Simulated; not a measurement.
Theory: DFT PBE, scalar-relativistic, plane waves, PAW. All cells share a 420 eV cutoff and Γ-centred k meshes spaced about 0.3 Å⁻¹ or finer (0.25 for metals, 2π included). No spin polarisation in the final relaxations.

Temperature and zero-point effects are left out. All come from trial cells, and lower structures may exist.

Question: These unrelaxed guesses for SnS are each relaxed within their symmetry. Order them by the energy at which they end, lowest first.
A.

```
Sn S
1.0
     4.50346    0.00000    0.00000
    -2.25173    3.90011    0.00000
     0.00000    0.00000    6.33704
Sn S
2 2
Direct
  0.00000 0.00000 0.00000
  0.00000 0.00000 0.50000
  0.66667 0.33333 0.25000
  0.33333 0.66667 0.75000
```

B.

```
Sn S
1.0
     2.70562    1.56209    2.27147
    -2.70562    1.56209    2.27147
     0.00000   -3.12418    2.27147
Sn S
1 1
Direct
  0.66621 0.66621 0.66621
  0.06801 0.06801 0.06801
```

C.

```
Sn S
1.0
    -2.45924    2.53425    2.55678
     2.45924   -2.53425    2.55678
     2.45924    2.53425   -2.55678
Sn S
1 1
Direct
  0.50000 0.00000 0.50000
  0.50000 0.50000 0.00000
```

Answer: C (ends in Fm-3m, rock salt type, 0 meV/atom), A (ends in P6_3/mmc, nickel arsenide type, 73 meV/atom), B (ends in R3m, 87 meV/atom).

For metals, differences of a few meV/atom aren't resolved. With atoms moved at random, R3m (by 42 meV/atom) fell into a lower structure. The Fm-3m cell has imaginary phonons, to 73i cm⁻¹. Without a clear test, and held by symmetry: P6_3/mmc. The Fm-3m cell has the structure into which a cell as deposited in COD relaxes. Some candidate types were left out of the draw beforehand, so a known form may be missing.

Run times: 10 of the runs behind this (PBE cell relaxation; inputs of 2 to 4 atoms) needed 6.2 to 48 s of wall time each (median 7.9 s), on one thread of Arm Neoverse V1. Launch command: `dft run input.yaml --threads 1 --pin off --max-ram 2560MiB --backend cpu --events-out ev --progress --plain --runs-dir out`. The hosts were shared, so the times are rough. The program was a development build.
